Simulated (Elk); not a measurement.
## Deep levels in SmZn

```xyz
2
Lattice="3.6238 0.0000 0.0000 0.0000 3.6238 0.0000 0.0000 0.0000 3.6238" Properties=species:S:1:pos:R:3 pbc="T T T"
Sm    0.0000    0.0000    0.0000
Zn    1.8119    1.8119    1.8119
```

Atom numbers follow the list: Sm1, Zn2.

The cell is the one relaxed in the Materials Project (mp-2165), not relaxed further here; entries there can be hypothetical.

Where the f shell is localised, expect the real compound to differ from this run without U.

Runs of this kind can end on a higher state of the open shell or of the magnetic order, so this needn't be the ground state of the method.

Level of theory: DFT, PBE, all-electron APW+lo, Dirac cores, scalar-relativistic bands in Elk 11.2.3 with local patches.

Settings: a Γ-centred 8×8×8 k mesh, Fermi–Dirac smearing of 0.0816 eV, R·Kmax = 8 on the mean sphere radius, lmax = 10, spin-polarised from start moments Sm1 up, ending with a cell moment of 6.07 μB; no run of a second program bears this one out, and levels, gaps and moments can depend on Elk's basis and start.

Levels are Kohn–Sham eigenvalues in eV below the Fermi level. Cores are solved by the Dirac equation on point nuclei, without Breit or QED terms; the bands are scalar-relativistic. These are initial-state values: measured binding energies are usually larger (except deep s levels of the heaviest atoms), while splittings and shifts carry over better.

Sm1 (sphere radius 2.80 bohr, 60.13 e inside): 1s 46630.5, 2s 7613.2, 2p1/2 7215.5, 2p3/2 6612.6, 3s 1665.43, 3p1/2 1494.41, 3p3/2 1372.34, 3d3/2 1075.99, 3d5/2 1049.48, 4s 328.00, 4p1/2 262.42, 4p3/2 235.58, 4d3/2 127.70, 4d5/2 122.89
Zn2 (sphere radius 2.40 bohr, 28.92 e inside): 1s 9520.3, 2s 1154.95, 2p1/2 1016.72, 2p3/2 992.84, 3s 126.05

What are the spin–orbit splittings of the core shells of Zn2?

2p 23.9 eV.

Timing: the Elk run behind this (2 atoms in its input) needed 3.7 min (wall time) on one thread (processor not recorded).
